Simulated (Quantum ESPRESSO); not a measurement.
# Sn (Fd-3m) in Quantum ESPRESSO: a series of runs

The runs below take Sn through single point, equation of state, with PW86PBE.

Program: Quantum ESPRESSO 7.5. These are calculated values, not measurements. Logs are shortened: lines on timing, memory, paths and dates and some standing lists are left out, and cuts for length are marked.

## Step 1: The crystal as given

Symmetry: Fd-3m, No. 227, cubic system. The conventional cell has a = 6.467 Å, b = 6.467 Å, c = 6.467 Å, α = 90.00°, β = 90.00°, γ = 90.00°. Sn (site symmetry -43m) has 4 Sn at 2.80 Å as nearest neighbours.

This isn't the form of Sn at room conditions, which is tetragonal (white tin).

## Step 2: Single point, PW86PBE, 31.77 Å³/atom

File pw.in:

```
&CONTROL
  calculation = 'scf'
  prefix = 'pwscf'
  outdir = './tmp'
  pseudo_dir = './pseudo'
  tprnfor = .true.
  tstress = .true.
  disk_io = 'nowf'
/
&SYSTEM
  ibrav = 0
  nat = 2
  ntyp = 1
  ecutwfc = 72
  nbnd = 21
  input_dft = 'pw86pbe'
  occupations = 'smearing'
  smearing = 'fd'
  degauss = 0.00367493
/
&ELECTRONS
  conv_thr = 4d-10
  electron_maxstep = 120
  mixing_beta = 0.5
/
ATOMIC_SPECIES
Sn   118.7100 Sn.upf
CELL_PARAMETERS angstrom
   0.0000000000    3.1673376916    3.1673376916
   3.1673376916    0.0000000000    3.1673376916
   3.1673376916    3.1673376916    0.0000000000
ATOMIC_POSITIONS crystal
Sn     0.7500000000    0.7500000000    0.7500000000
Sn     0.5000000000    0.5000000000    0.5000000000
K_POINTS automatic
7 7 7 0 0 0
```

Potentials or basis: PseudoDojo 0.4.1 SR PBE standard.

Started as:

```sh
$ OMP_NUM_THREADS=1 pw.x -in pw.in > pw.out
```

pw.out:

```text
This program is part of the open-source Quantum ESPRESSO suite
     for quantum simulation of materials; please cite
         "P. Giannozzi et al., J. Phys.:Condens. Matter 21 395502 (2009);
         "P. Giannozzi et al., J. Phys.:Condens. Matter 29 465901 (2017);
         "P. Giannozzi et al., J. Chem. Phys. 152 154105 (2020);
     in publications or presentations arising from this work. More details at

     IMPORTANT: XC functional enforced from input :
     Exchange-correlation= PW86PBE
                           (   1   4  21   4   0   0   0)
     Any further DFT definition will be discarded
     Please, verify this is what you really want

     Message from routine setup:
     using ibrav=0 with symmetry is DISCOURAGED, use correct ibrav instead

     G-vector sticks info
     --------------------
     sticks:   dense  smooth     PW     G-vecs:    dense   smooth      PW
     Sum        1417    1417    421                35557    35557    5577

     Using Slab Decomposition

     bravais-lattice index     =            0
     lattice parameter (alat)  =       8.4646  a.u.
     unit-cell volume          =     428.8542 (a.u.)^3
     number of atoms/cell      =            2
     number of atomic types    =            1
     number of electrons       =        28.00
     number of Kohn-Sham states=           21
     kinetic-energy cutoff     =      72.0000  Ry
     charge density cutoff     =     288.0000  Ry
     scf convergence threshold =      4.0E-10
     mixing beta               =       0.5000
     number of iterations used =            8  plain     mixing
     Exchange-correlation= PW86PBE
                           (   1   4  21   4   0   0   0)

     celldm(1)=   8.464635  celldm(2)=   0.000000  celldm(3)=   0.000000
     celldm(4)=   0.000000  celldm(5)=   0.000000  celldm(6)=   0.000000

     crystal axes: (cart. coord. in units of alat)
               a(1) = (   0.000000   0.707107   0.707107 )
               a(2) = (   0.707107   0.000000   0.707107 )
               a(3) = (   0.707107   0.707107   0.000000 )

     reciprocal axes: (cart. coord. in units 2 pi/alat)
               b(1) = ( -0.707107  0.707107  0.707107 )
               b(2) = (  0.707107 -0.707107  0.707107 )
               b(3) = (  0.707107  0.707107 -0.707107 )

     PseudoPot. # 1 for Sn read from file:
     Sn.upf
     Pseudo is Norm-conserving + core correction, Zval = 14.0
     Generated using ONCVPSP code by D. R. Hamann
     Using radial grid of 1628 points,  6 beta functions with:
                l(1) =   0
                l(2) =   0
                l(3) =   1
                l(4) =   1
                l(5) =   2
                l(6) =   2

     atomic species   valence    mass     pseudopotential
     Sn               14.00   118.71000     Sn( 1.00)

     48 Sym. Ops., with inversion, found (24 have fractional translation)

   Cartesian axes

     site n.     atom                  positions (alat units)
         1        Sn     tau(   1) = (   1.0606602   1.0606602   1.0606602  )
         2        Sn     tau(   2) = (   0.7071068   0.7071068   0.7071068  )

     number of k points=    20  Fermi-Dirac smearing, width (Ry)=  0.0037
                       cart. coord. in units 2pi/alat
        k(    1) = (   0.0000000   0.0000000   0.0000000), wk =   0.0058309
        k(    2) = (   0.1010153   0.1010153  -0.1010153), wk =   0.0466472
        k(    3) = (   0.2020305   0.2020305  -0.2020305), wk =   0.0466472
        k(    4) = (   0.3030458   0.3030458  -0.3030458), wk =   0.0466472
        k(    5) = (   0.2020305  -0.0000000   0.0000000), wk =   0.0349854
        k(    6) = (   0.3030458   0.1010153  -0.1010153), wk =   0.1399417
[... 12 lines left out ...]
        k(   19) = (  -0.1010153  -0.5050763   0.7071068), wk =   0.1399417
        k(   20) = (  -0.0000000  -0.4040610   0.6060915), wk =   0.1399417

     Dense  grid:    35557 G-vectors     FFT dimensions: (  48,  48,  48)

     Initial potential from superposition of free atoms

     starting charge      27.9969, renormalised to      28.0000
     Starting wfcs are   18 randomized atomic wfcs +    3 random wfcs

     Self-consistent Calculation

     iteration #  1     ecut=    72.00 Ry     beta= 0.50
     Davidson diagonalization with overlap
     ethr =  1.00E-02,  avg # of iterations =  6.0

     Threshold (ethr) on eigenvalues was too large:
     Diagonalizing with lowered threshold

     Davidson diagonalization with overlap
     ethr =  9.84E-05,  avg # of iterations =  3.5

     total energy              =    -315.43299687 Ry
     estimated scf accuracy    <       0.02845212 Ry

     iteration #  2     ecut=    72.00 Ry     beta= 0.50
     Davidson diagonalization with overlap
     ethr =  1.02E-04,  avg # of iterations =  1.0

     total energy              =    -315.43306119 Ry
     estimated scf accuracy    <       0.00536356 Ry

     iteration #  3     ecut=    72.00 Ry     beta= 0.50
     Davidson diagonalization with overlap
     ethr =  1.92E-05,  avg # of iterations =  3.4

     total energy              =    -315.43344224 Ry
     estimated scf accuracy    <       0.00009090 Ry

     iteration #  4     ecut=    72.00 Ry     beta= 0.50
     Davidson diagonalization with overlap
     ethr =  3.25E-07,  avg # of iterations =  4.5

     total energy              =    -315.43345251 Ry
     estimated scf accuracy    <       0.00000630 Ry

     iteration #  5     ecut=    72.00 Ry     beta= 0.50
     Davidson diagonalization with overlap
     ethr =  2.25E-08,  avg # of iterations =  1.9

     total energy              =    -315.43345299 Ry
     estimated scf accuracy    <       0.00000007 Ry

     iteration #  6     ecut=    72.00 Ry     beta= 0.50
     Davidson diagonalization with overlap
     ethr =  2.33E-10,  avg # of iterations =  2.5

     total energy              =    -315.43345301 Ry
     estimated scf accuracy    <       0.00000002 Ry

     iteration #  7     ecut=    72.00 Ry     beta= 0.50
     Davidson diagonalization with overlap
     ethr =  7.92E-11,  avg # of iterations =  2.0

     total energy              =    -315.43345301 Ry
     estimated scf accuracy    <          6.7E-09 Ry

     iteration #  8     ecut=    72.00 Ry     beta= 0.50
     Davidson diagonalization with overlap
     ethr =  2.38E-11,  avg # of iterations =  1.9

     End of self-consistent calculation

          k = 0.0000 0.0000 0.0000 (  4477 PWs)   bands (ev):

   -12.7856 -12.7856 -12.7856 -12.7214 -12.7214 -12.3472 -12.3472 -12.3472
   -12.3337 -12.3337  -1.9196   9.0134   9.2936   9.2936   9.2936  11.3856
    11.3856  11.3856  14.3179  17.3841  17.3841

          k = 0.1010 0.1010-0.1010 (  4444 PWs)   bands (ev):

   -12.8021 -12.8021 -12.7801 -12.6979 -12.6979 -12.3771 -12.3771 -12.3544
   -12.3078 -12.3078  -1.7082   6.8123   8.9033   8.9033   9.9816  11.8776
    11.8776  12.4474  15.2957  16.3260  16.3260

          k = 0.2020 0.2020-0.2020 (  4420 PWs)   bands (ev):

   -12.8205 -12.8205 -12.7673 -12.6657 -12.6657 -12.4047 -12.4047 -12.3710
   -12.2874 -12.2874  -1.1046   4.5435   8.3426   8.3426   9.6152  12.4295
    12.4295  14.5468  15.4767  16.3704  16.3704

          k = 0.3030 0.3030-0.3030 (  4431 PWs)   bands (ev):

   -12.8281 -12.8281 -12.7567 -12.6500 -12.6500 -12.4164 -12.4164 -12.3848
   -12.2787 -12.2787  -0.3239   2.8877   8.0205   8.0205   9.3601  12.4886
    12.4886  14.9052  17.1048  17.7588  17.7588

          k = 0.2020-0.0000 0.0000 (  4456 PWs)   bands (ev):

   -12.7986 -12.7986 -12.7984 -12.7017 -12.6718 -12.4232 -12.3524 -12.3279
   -12.3279 -12.3024  -1.6361   6.7703   8.3292   8.3292  10.7200  11.2766
    12.6947  12.6947  15.1986  15.6287  17.6248

          k = 0.3030 0.1010-0.1010 (  4440 PWs)   bands (ev):

   -12.8281 -12.8150 -12.7750 -12.6729 -12.6326 -12.4642 -12.3847 -12.3431
   -12.3007 -12.2792  -1.1547   5.0444   7.6244   7.7858  10.8147  11.5726
    13.4443  13.4555  15.7530  16.7713  17.4072

          k = 0.4041 0.2020-0.2020 (  4421 PWs)   bands (ev):

   -12.8484 -12.8289 -12.7421 -12.6433 -12.6166 -12.4734 -12.4170 -12.3819
   -12.2791 -12.2568  -0.3764   3.2853   6.9593   7.5648  10.5897  12.2047
    13.4256  14.1844  16.5354  18.0072  18.4030

          k =-0.2020-0.4041 0.4041 (  4430 PWs)   bands (ev):

   -12.8525 -12.8368 -12.7229 -12.6331 -12.6231 -12.4439 -12.4427 -12.4100
   -12.2670 -12.2531   0.0209   2.6307   6.6138   7.7218  10.4892  12.4063
    13.0872  15.5187  16.8632  17.4103  17.4704

          k =-0.1010-0.3030 0.3030 (  4421 PWs)   bands (ev):

   -12.8393 -12.8364 -12.7362 -12.6593 -12.6260 -12.4470 -12.4143 -12.3932
   -12.2717 -12.2667  -0.6578   3.8265   6.6998   8.2076  10.6208  12.6820
    12.6826  14.3488  15.8401  16.6105  18.7925

          k =-0.0000-0.2020 0.2020 (  4435 PWs)   bands (ev):

   -12.8233 -12.8136 -12.7680 -12.6834 -12.6597 -12.4191 -12.3973 -12.3457
   -12.3076 -12.2807  -1.3621   5.5813   7.4259   8.8087  10.6803  12.0205
    12.2413  13.4769  15.4987  16.4147  16.5598

          k = 0.4041-0.0000 0.0000 (  4424 PWs)   bands (ev):

   -12.8249 -12.8249 -12.7869 -12.6469 -12.5779 -12.5317 -12.4052 -12.3175
   -12.2874 -12.2874  -0.7965   4.4733   7.2036   7.2036   9.9767  11.2836
    14.8073  14.8073  15.7221  18.1596  18.3520

          k = 0.5051 0.1010-0.1010 (  4425 PWs)   bands (ev):

   -12.8517 -12.8368 -12.7436 -12.6103 -12.5707 -12.5393 -12.4433 -12.3681
   -12.2681 -12.2524  -0.0825   3.2182   6.3893   6.9404  10.2667  11.4400
    14.5996  15.2352  18.1500  18.6310  19.1302

          k =-0.1010-0.5051 0.5051 (  4407 PWs)   bands (ev):

   -12.8722 -12.8449 -12.6990 -12.5773 -12.5639 -12.5404 -12.4820 -12.4161
   -12.2560 -12.2295   0.5933   2.3120   5.6302   7.0796  10.4191  13.2850
    14.2688  14.7646  16.7066  17.6342  19.2563

          k = 0.0000-0.4041 0.4041 (  4432 PWs)   bands (ev):

   -12.8676 -12.8458 -12.6959 -12.6186 -12.5809 -12.4862 -12.4739 -12.4231
   -12.2551 -12.2366   0.0970   2.9236   5.5955   7.5790  10.7360  13.8570
    13.9353  14.2228  16.0922  16.1195  19.4799

          k = 0.6061-0.0000 0.0000 (  4428 PWs)   bands (ev):

   -12.8437 -12.8437 -12.7331 -12.6427 -12.5684 -12.4821 -12.4733 -12.3796
   -12.2570 -12.2570   0.5608   2.3582   6.5902   6.5902   9.7923  10.2643
    16.8854  16.8854  18.0174  19.5793  19.7489

          k =-0.0000-0.6061 0.6061 (  4400 PWs)   bands (ev):

   -12.8616 -12.8468 -12.6904 -12.6503 -12.5319 -12.5209 -12.4623 -12.4244
   -12.2523 -12.2382   1.2897   1.5791   5.9585   6.6417  10.0539  11.0571
    16.3549  16.5508  17.5614  18.5386  20.0817

          k = 0.4041 0.2020 0.0000 (  4434 PWs)   bands (ev):

   -12.8420 -12.8409 -12.7409 -12.6451 -12.5908 -12.5070 -12.4131 -12.3779
   -12.2677 -12.2633  -0.5601   3.9242   6.4153   7.5097  11.3857  11.6898
    13.0683  14.5594  16.4728  17.8174  18.5709

          k =-0.2020-0.4041 0.6061 (  4423 PWs)   bands (ev):

   -12.8652 -12.8479 -12.6983 -12.6131 -12.5736 -12.5171 -12.4546 -12.4207
   -12.2545 -12.2380   0.2336   2.7006   5.8767   7.0710  11.4810  12.2310
    13.6877  14.9617  16.4334  17.9546  18.5908

          k =-0.1010-0.5051 0.7071 (  4410 PWs)   bands (ev):

   -12.8597 -12.8571 -12.6905 -12.6073 -12.5715 -12.5014 -12.4859 -12.4217
   -12.2437 -12.2413   0.6987   2.2626   6.0076   6.3636  11.0999  11.3782
    14.3269  16.1424  17.7822  18.6494  19.9709

          k =-0.0000-0.4041 0.6061 (  4413 PWs)   bands (ev):

   -12.8736 -12.8583 -12.6617 -12.5801 -12.5587 -12.5185 -12.5126 -12.4474
   -12.2420 -12.2270   1.0051   1.9532   5.5533   6.4392  11.4818  13.3470
    13.8700  13.9172  17.3045  18.2759  20.2404

     the Fermi energy is     9.2616 ev

!    total energy              =    -315.43345301 Ry
     estimated scf accuracy    <          7.4E-11 Ry
     smearing contrib. (-TS)   =      -0.00010966 Ry
     internal energy E=F+TS    =    -315.43334336 Ry

     The total energy is F=E-TS. E is the sum of the following terms:
     one-electron contribution =    -135.58347045 Ry
     hartree contribution      =      85.06828248 Ry
     xc contribution           =     -88.52020724 Ry
     ewald contribution        =    -176.39794815 Ry

     convergence has been achieved in   8 iterations

     Forces acting on atoms (cartesian axes, Ry/au):

     atom    1 type  1   force =    -0.00000000   -0.00000000    0.00000000
     atom    2 type  1   force =     0.00000000    0.00000000   -0.00000000

     Total force =     0.000000     Total SCF correction =     0.000000

     Computing stress (Cartesian axis) and pressure

          total   stress  (Ry/bohr**3)                   (kbar)     P=      100.89
   0.00068583  -0.00000000  -0.00000000          100.89       -0.00       -0.00
  -0.00000000   0.00068583  -0.00000000           -0.00      100.89       -0.00
  -0.00000000  -0.00000000   0.00068583           -0.00       -0.00      100.89

=------------------------------------------------------------------------------=
   JOB DONE.
=------------------------------------------------------------------------------=
```

Run time: 54 s. Hardware: 1 thread of AMD EPYC 7B13 (Zen 3), shared host; peak memory 0.09 GiB.

Results:

- Free energy: -4291.6908 eV
- Pressure: 10.1 GPa
- Band gap on the k mesh: none (metal or under the smearing width)

Caveat: the potentials were made for another functional, which shifts forces and pressure.

## Step 3: Single point, PW86PBE, 32.45 Å³/atom

pw.in, as its differences from that of step 2:

```diff
@@ -28,5 +28,5 @@
 CELL_PARAMETERS angstrom
-   0.0000000000    3.1673376916    3.1673376916
-   3.1673376916    0.0000000000    3.1673376916
-   3.1673376916    3.1673376916    0.0000000000
+   0.0000000000    3.1896436215    3.1896436215
+   3.1896436215    0.0000000000    3.1896436215
+   3.1896436215    3.1896436215    0.0000000000
 ATOMIC_POSITIONS crystal
```

Potentials or basis: PseudoDojo 0.4.1 SR PBE standard.

Started as:

```sh
$ OMP_NUM_THREADS=1 pw.x -in pw.in > pw.out
```

Run time: 52 s. Hardware: 1 thread of AMD EPYC 7B13 (Zen 3), shared host; peak memory 0.09 GiB.

The run converged. Its results:

| Item | Value |
| --- | --- |
| Free energy | -4291.7694 eV |
| Pressure | 8.6 GPa |
| Band gap on the k mesh | none (metal or under the smearing width) |

Caveat: the potentials were made for another functional, which shifts forces and pressure.

## Step 4: Single point, PW86PBE, 33.13 Å³/atom

pw.in, as its differences from that of step 3:

```diff
@@ -28,5 +28,5 @@
 CELL_PARAMETERS angstrom
-   0.0000000000    3.1896436215    3.1896436215
-   3.1896436215    0.0000000000    3.1896436215
-   3.1896436215    3.1896436215    0.0000000000
+   0.0000000000    3.2116418589    3.2116418589
+   3.2116418589    0.0000000000    3.2116418589
+   3.2116418589    3.2116418589    0.0000000000
 ATOMIC_POSITIONS crystal
```

Started as:

```sh
$ OMP_NUM_THREADS=1 pw.x -in pw.in > pw.out
```

Wall time 45 s (1 thread of AMD EPYC 7B13 (Zen 3), shared host); peak memory 0.09 GiB.

Results (log left out):

```
Free energy            : -4291.8358 eV
Pressure               : 7.2 GPa
Band gap on the k mesh : none (metal or under the smearing width)
```

Caveat: the potentials were made for another functional, which shifts forces and pressure.

## Step 5: Single point, PW86PBE, 33.80 Å³/atom

pw.in, as its differences from that of step 4:

```diff
@@ -28,5 +28,5 @@
 CELL_PARAMETERS angstrom
-   0.0000000000    3.2116418589    3.2116418589
-   3.2116418589    0.0000000000    3.2116418589
-   3.2116418589    3.2116418589    0.0000000000
+   0.0000000000    3.2333428000    3.2333428000
+   3.2333428000    0.0000000000    3.2333428000
+   3.2333428000    3.2333428000    0.0000000000
 ATOMIC_POSITIONS crystal
```

Started as:

```sh
$ OMP_NUM_THREADS=1 pw.x -in pw.in > pw.out
```

Run time: 48 s. Hardware: 1 thread of AMD EPYC 7B13 (Zen 3), shared host; peak memory 0.09 GiB.

It converged, with:

```
Free energy            : -4291.8914 eV
Pressure               : 6.0 GPa
Band gap on the k mesh : none (metal or under the smearing width)
```

Caveat: the potentials were made for another functional, which shifts forces and pressure.

## Step 6: Single point, PW86PBE, 34.48 Å³/atom

pw.in, as its differences from that of step 5:

```diff
@@ -28,5 +28,5 @@
 CELL_PARAMETERS angstrom
-   0.0000000000    3.2333428000    3.2333428000
-   3.2333428000    0.0000000000    3.2333428000
-   3.2333428000    3.2333428000    0.0000000000
+   0.0000000000    3.2547562903    3.2547562903
+   3.2547562903    0.0000000000    3.2547562903
+   3.2547562903    3.2547562903    0.0000000000
 ATOMIC_POSITIONS crystal
```

Potentials or basis: PseudoDojo 0.4.1 SR PBE standard.

Started as:

```sh
$ OMP_NUM_THREADS=1 pw.x -in pw.in > pw.out
```

Wall time 55 s (1 thread of AMD EPYC 7B13 (Zen 3), shared host); peak memory 0.09 GiB.

Results (log left out):

```
Free energy            : -4291.9370 eV
Pressure               : 4.9 GPa
Band gap on the k mesh : none (metal or under the smearing width)
```

Caveat: the potentials were made for another functional, which shifts forces and pressure.

## Step 7: Single point, PW86PBE, 35.16 Å³/atom

pw.in, as its differences from that of step 6:

```diff
@@ -28,5 +28,5 @@
 CELL_PARAMETERS angstrom
-   0.0000000000    3.2547562903    3.2547562903
-   3.2547562903    0.0000000000    3.2547562903
-   3.2547562903    3.2547562903    0.0000000000
+   0.0000000000    3.2758916636    3.2758916636
+   3.2758916636    0.0000000000    3.2758916636
+   3.2758916636    3.2758916636    0.0000000000
 ATOMIC_POSITIONS crystal
```

Started as:

```sh
$ OMP_NUM_THREADS=1 pw.x -in pw.in > pw.out
```

Wall time 52 s (1 thread of AMD EPYC 7B13 (Zen 3), shared host); peak memory 0.09 GiB.

Results (log left out):

- Free energy: -4291.9739 eV
- Pressure: 3.9 GPa
- Band gap on the k mesh: none (metal or under the smearing width)

Caveat: the potentials were made for another functional, which shifts forces and pressure.

## Step 8: Single point, PW86PBE, 35.83 Å³/atom

pw.in, as its differences from that of step 7:

```diff
@@ -28,5 +28,5 @@
 CELL_PARAMETERS angstrom
-   0.0000000000    3.2758916636    3.2758916636
-   3.2758916636    0.0000000000    3.2758916636
-   3.2758916636    3.2758916636    0.0000000000
+   0.0000000000    3.2967577782    3.2967577782
+   3.2967577782    0.0000000000    3.2967577782
+   3.2967577782    3.2967577782    0.0000000000
 ATOMIC_POSITIONS crystal
```

Started as:

```sh
$ OMP_NUM_THREADS=1 pw.x -in pw.in > pw.out
```

Wall time 46 s (1 thread of AMD EPYC 7B13 (Zen 3), shared host); peak memory 0.09 GiB.

It converged, with:

```yaml
Free_energy: -4292.0029 eV
Pressure: 3.0 GPa
Band_gap_on_the_k_mesh: none (metal or under the smearing width)
```

Caveat: the potentials were made for another functional, which shifts forces and pressure.

## Step 9: Equation of state, PW86PBE

Potentials or basis: PseudoDojo 0.4.1 SR PBE standard.

This step only gathers the single runs of the series.

Results:

```
Equilibrium volume : 38.82 Å³/atom (rough: see the caveat)
Bulk modulus       : 31 GPa (rough)
```

Energy against volume, from the lowest point:
```csv
volume (Å³/atom),energy (meV/atom)
31.775,156.05
32.451,116.74
33.127,83.51
33.803,55.75
34.479,32.91
35.155,14.48
35.831,0.00
```

Caveat: the potentials were made for another functional, which shifts forces and pressure; the minimum lies near or beyond the end of the volumes run.
